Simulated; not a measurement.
A plane-wave DFT run (scalar-relativistic PAW potentials unless the input names others): input and command.

```yaml
crystal:
  lattice:
    - [-1.641, 1.641, 1.616385]
    - [1.641, -1.641, 1.616385]
    - [1.641, 1.641, -1.616385]
  atoms:
    - { symbol: Ti, position: [0.0, 0.0, 0.0] }
basis:
  ecutwfc: 420
kpoints:
  mp_grid: { grid: [20, 20, 20] }
hamiltonian:
  xc: lda
scf:
  max_iter: 60
output:
  forces: true
  eigenvalues: true
  stress: true
```

```bash
dft run input.yaml --threads 1 --pin off --max-ram 1228MiB --backend cpu --events-out ev --progress --plain --runs-dir out
```

Question: What is wrong with this input?

Answer: The program refuses it, because of no occupation method (scf.occupations: {"method": "gaussian", "width": 0.15} → not typed). With the sound run's settings it is accepted.

Abridged log:
```
Error: YAML parse error: `scf.occupations.method` is required: fixed only where the cell keeps a band gap throughout the run, explicit beside scf.occupations.values (under evaluate: without them), else a smearing such as fermi_dirac (scf.occupations.width is optional; its entry in the input reference gives the default)
```